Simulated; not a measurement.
**K2Ag4Se3: a ladder of calculations**

Cell of run 1: an entry of the Crystallography Open Database (COD).

Space group C2/m (No. 12); a = 17.7700, b = 4.4470, c = 11.8560 Å, β = 108.40°.

| site | Wyckoff | site symmetry | x | y | z |
| --- | --- | --- | --- | --- | --- |
| K1 | 4i | m | 0.1866 | 0.0000 | 0.3440 |
| K3 | 4i | m | 0.3344 | 0.0000 | 0.1610 |
| Ag5 | 4i | m | 0.5910 | 0.0000 | 0.0891 |
| Ag7 | 4i | m | 0.5921 | 0.0000 | 0.5171 |
| Ag9 | 4i | m | 0.0066 | 0.0000 | 0.8776 |
| Ag11 | 4i | m | 0.0171 | 0.0000 | 0.6298 |
| Se13 | 4i | m | 0.1615 | 0.0000 | 0.6161 |
| Se15 | 4i | m | 0.1446 | 0.0000 | 0.0403 |
| Se17 | 4i | m | 0.4659 | 0.0000 | 0.7223 |

One atom of each set is listed; the run and its k-mesh use a cell of 18 atoms with edges of 9.16, 9.16, 11.86 Å.

Relaxed positions (PBE, cell held):

K1 (0.1862, 0.0000, 0.3437)
K3 (0.3371, 0.0000, 0.1629)
Ag5 (0.5877, 0.0000, 0.0816)
Ag7 (0.5905, 0.0000, 0.5178)
Ag9 (0.0090, 0.0000, 0.8778)
Ag11 (0.0185, 0.0000, 0.6298)
Se13 (0.1651, 0.0000, 0.6182)
Se15 (0.1486, 0.0000, 0.0410)
Se17 (0.4651, 0.0000, 0.7229)

All runs are DFT with the program (plane waves and PAW, scalar-relativistic unless spin–orbit coupling is named, Γ-centred meshes, Fermi–Dirac smearing where given) in this cell.

Run 1: PBE, atoms as given; 420 eV, 8×8×3 k-points, smearing 0.05 eV.
Run 2: PBE, atoms relaxed; 420 eV, 8×8×3 k-points, smearing 0.05 eV.
Run 3: r2SCAN, at the relaxed atoms; 500 eV, 8×8×3 k-points, smearing 0.05 eV.
Run 4: PBE, gradients read without the response of the cores, at the relaxed atoms; 420 eV, 8×8×3 k-points, smearing 0.05 eV.

| run | Ag5 V_zz (η) | Se13 V_zz (η) | Se15 V_zz (η) |
| --- | --- | --- | --- |
| 1 | 12.53 (0.70) | -16.08 (0.62) | -11.65 (0.61) |

The results of the other runs, out of order. V_zz in 10²¹ V/m²; 3 of the 9 sets of like atoms are followed.

```
result  Ag5 V_zz (η)  Se13 V_zz (η)  Se15 V_zz (η)
     A  12.92 (0.79)  -15.90 (0.85)  -12.58 (0.86)
     B  10.74 (0.83)  -16.18 (0.77)  -12.76 (0.81)
     C  11.12 (0.82)  -16.85 (0.77)  -13.32 (0.81)
```

Problem. Which result belongs to which run?

Solution. A is run 3, B is run 4, C is run 2. Taken one at a time, the positions of the atoms (as given or relaxed) move the tensors on these sites by up to 2.81 (largest principal value of the change, on Se15), the functional (r2SCAN with its higher cutoff) by 1.79 (Ag5), the response of the cores by 0.67 (Se13). Without a gap such differences can lie within the error of the k-mesh, so this order isn't firm.

Without spin–orbit coupling (the program notes it for Ag) the gradients can shift by some per cent, and by up to a factor of two, as the program warns. Semilocal functionals make gaps too small and can close them, so the real compound need not be a metal. In run 3 the gap is small for the k-mesh or the smearing, and small gradients can still move by 0.1 × 10²¹ V/m² or more. In runs 1, 2, 4 there is no gap above 0.1 eV, so the gradients can move by 10 % or more with the k-mesh. In run 1 the atoms aren't at the calculated equilibrium (largest force 0.32 eV/Å).

Timing: 4 timed runs behind this (inputs of 18 atoms) needed 1.8 to 5.9 min of wall time each, on 4 threads of Arm Neoverse V1. Launch command: `dft run input.yaml --threads 4 --pin off --max-ram 8192MiB --backend cpu --events-out ev --progress --plain --runs-dir out`. The hosts were shared with other jobs. The program was a development build.
